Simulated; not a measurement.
The system is LaSb.

```xyz
2
Lattice="0.0000 3.2450 3.2450 3.2450 0.0000 3.2450 3.2450 3.2450 0.0000" Properties=species:S:1:pos:R:3 pbc="T T T"
La    0.0000    0.0000    0.0000
Sb    3.2450    3.2450    3.2450
```

* Program: an electronic-structure code
* Task: relaxation of cell and atoms
* Functional: r2SCAN
* Potentials or basis: built-in PAW
* Cutoff: 500 eV (not typed: the program's choice for these potentials)
* k mesh: 7 × 7 × 7
* Occupations: fermi-dirac, width 0.05 eV
* Spin: no spin polarisation
* Hubbard terms: La f U = 2 eV

At the start: volume 34.17 Å³/atom.

Where does the relaxation end?

It ends after 5 steps and the volume is 35.41 Å³/atom (+3.6 %); space group Fm-3m (No. 225, to 0.05 Å).

The path:
```
step  energy change (eV)  largest force (eV/Å)  volume (Å³)
   1              0.0000                0.0000        68.34
   2             -0.0066                0.0000        72.79
   3             -0.0157                0.0000        70.93
   4             -0.0157                0.0000        70.83
   5             -0.0161                0.0000        70.83
```

Final structure:
```cif
data_structure
_symmetry_space_group_name_H-M 'P 1'
_symmetry_Int_Tables_number 1
_cell_length_a 4.6442
_cell_length_b 4.6442
_cell_length_c 4.6442
_cell_angle_alpha 60.000
_cell_angle_beta 60.000
_cell_angle_gamma 60.000
_cell_volume 70.83
loop_
_atom_site_label
_atom_site_type_symbol
_atom_site_fract_x
_atom_site_fract_y
_atom_site_fract_z
_atom_site_occupancy
La1 La 0.00000 0.00000 0.00000 1
Sb1 Sb 0.50000 0.50000 0.50000 1
```

Caveat: the magnetic or orbital state may not be the lowest; the plane-wave basis is chosen anew once the cell has moved, so the energies of steps on either side of that aren't comparable; U without spin polarisation on a metal has little footing; the PAW data sets come from PBE, with cores solved anew for the run's functional, which leaves a small shift of forces and pressure; the U is typed as a test and isn't derived for this compound.

The r2SCAN+U cell relaxation behind this (2 atoms in its input) took 17 s on 2 threads of Arm Neoverse V1, with a peak memory of 0.6 GiB. Launch command: `dft run input.yaml --threads 2 --pin off --max-ram 5632MiB --backend cpu --events-out ev --progress --plain --runs-dir out`. The host was shared, and the program was a development build.
